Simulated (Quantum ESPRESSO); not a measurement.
## MnAu: band structure with PBEsol

Crystal: MnAu.

```
Au Mn
1.0
     3.18872    0.00000    0.00000
     0.00000    3.18872    0.00000
     0.00000    0.00000    3.30986
Au Mn
1 1
Direct
  0.00000 0.00000 0.00000
  0.50000 0.50000 0.50000
```

The cell comes from a database or a generator and needn't be the stable form of this composition.

```yaml
Program: Quantum ESPRESSO 7.5
Task: band structure
Functional: PBEsol
Potentials_or_basis: PseudoDojo 0.4 FR PBEsol standard
Cutoff: 1306 eV
Density_cutoff: 5225 eV
k_mesh: 7 × 7 × 7
Occupations: fermi-dirac, width 0.05 eV
Spin: non-collinear spin, ferromagnetic start, spin-orbit coupling
Starting_moments: "[[0.0, 0.0, 0.0], [2.309, 2.309, 2.309]] μB"
Mixing_beta: 0.3
Most_SCF_iterations: 120
SCF_threshold: 4e-10 Ry
```

```json
{
 "Pressure": "-7.4 GPa",
 "Band gap on the k mesh": "none (metal or under the smearing width)",
 "Net moment": "4.30 μB per cell",
 "Absolute moment": "4.40 μB per cell"
}
```

Stress tensor (GPa, compression positive):
```
-6.58  0.00  0.00
 0.00 -6.58  0.00
 0.00  0.00 -9.05
```

Levels at the corners of the path, in eV from the Fermi level:
```tsv
point	band 31	band 32	band 33	band 34	band 35	band 36	band 37	band 38	band 39	band 40
Γ	-1.74	-1.62	-1.49	0.85	1.01	1.88	1.93	1.98	4.92	5.24
X	-2.80	-2.36	-1.90	-1.78	-1.37	0.13	0.53	0.75	1.50	2.52
M	-1.29	-1.16	-1.03	-0.96	-0.38	-0.14	1.41	1.92	1.97	2.27
Γ	-1.74	-1.62	-1.49	0.85	1.01	1.88	1.93	1.98	4.92	5.24
Z	-2.75	-2.32	-2.32	-2.21	-1.64	0.06	0.72	0.80	1.58	2.25
R	-1.37	-1.34	-1.22	-1.17	-0.61	-0.37	1.16	1.90	1.97	2.18
A	-2.03	-1.37	-1.16	-0.94	2.21	2.30	3.04	3.04	4.65	5.05
Z	-2.75	-2.32	-2.32	-2.21	-1.64	0.06	0.72	0.80	1.58	2.25
X	-2.80	-2.36	-1.90	-1.78	-1.37	0.13	0.53	0.75	1.50	2.52
R	-1.37	-1.34	-1.22	-1.17	-0.61	-0.37	1.16	1.90	1.97	2.18
M	-1.29	-1.16	-1.03	-0.96	-0.38	-0.14	1.41	1.92	1.97	2.27
A	-2.03	-1.37	-1.16	-0.94	2.21	2.30	3.04	3.04	4.65	5.05
```

Moments on the atoms (μB; x, y, z):
```
Au  0.07 0.07 0.07
Mn  2.34 2.34 2.34
```

Wall time 12 min on 2 MPI ranks on Intel(R) Xeon(R) Platinum 8375C CPU @ 2.90GHz (Ice Lake), with other jobs on the host, peak memory 0.86 GiB a rank.

Caveat: non-collinear GGA energies in this program can be off by tens of meV an atom and hang on the start.
